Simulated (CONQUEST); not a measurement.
Runs of CONQUEST 1.3 on ZrRu. The structure is cubic, space group Pm-3m (No. 221). Conventional cell: a = 3.253 Å, b = 3.253 Å, c = 3.253 Å, α = 90.00°, β = 90.00°, γ = 90.00°. Around Ru (site symmetry m-3m) lie 8 Zr at 2.82 Å. Around Zr (site symmetry m-3m) lie 8 Ru at 2.82 Å. 

```csv
task,level,potentials or basis,spin,cell,k mesh,smearing,other keys,mesh quality,gap on the mesh (eV),pressure (GPa)
single point,BP86,"PseudoDojo NC PBE, SZP, grid cutoff 120 Ha",off,volume scaled by 0.96,5 × 5 × 5,fermi-dirac 0.1 eV,-,coarse,none,19.9
density of states,SOGGA,"PseudoDojo NC PBEsol, SZP, grid cutoff 120 Ha",off,as given,7 × 7 × 7,fermi-dirac 0.2 eV,"several, not listed",not flagged,none,-
single point,OLYP,"PseudoDojo NC PBE, SZ, grid cutoff 80 Ha","collinear, zero start",as given,6 × 6 × 6,fermi-dirac 0.1 eV,-,not flagged,none,3.9
single point,LDA,"PseudoDojo NC LDA, SZP, grid cutoff 80 Ha",off,as given,7 × 7 × 7,fermi-dirac 0.027 eV,-,not flagged,none,(a)
single point,revPBE+D2,"PseudoDojo NC PBE, DZP, grid cutoff 120 Ha",off,"atoms moved at random, drawn with an rms of 0.1 Å",7 × 7 × 7,methfessel-paxton of order 1 0.2 eV,-,not flagged,none,9.2
```

Question: Estimate the missing entries.

Answer: (a) -0.7.

Caveats: some runs use coarse meshes; the basis of atomic orbitals isn't converged, which shifts pressures, moduli and gaps; the potentials were made for another functional, which shifts forces and pressure (some runs); the atomic basis is small (some runs); pairwise dispersion overbinds metals, which lowers pressure and volume (some runs).

A k mesh can miss the band edges, and the runs leave out spin-orbit coupling on Ru, Zr.

A gap of «none» marks a metal or a gap under the smearing width.

Run times: 5 timed runs behind this took 16 to 45 s of wall time each (median 21 s), on one thread of AMD EPYC 9R45 (Zen 5). Among them: BP86 single point, 16 s; OLYP single point, 21 s; LDA single point, 23 s; revPBE+D2 single point, 45 s. Launch command of the longest: `OMP_NUM_THREADS=1 Conquest`. This isn't a like-for-like benchmark. The hosts were shared with other jobs.
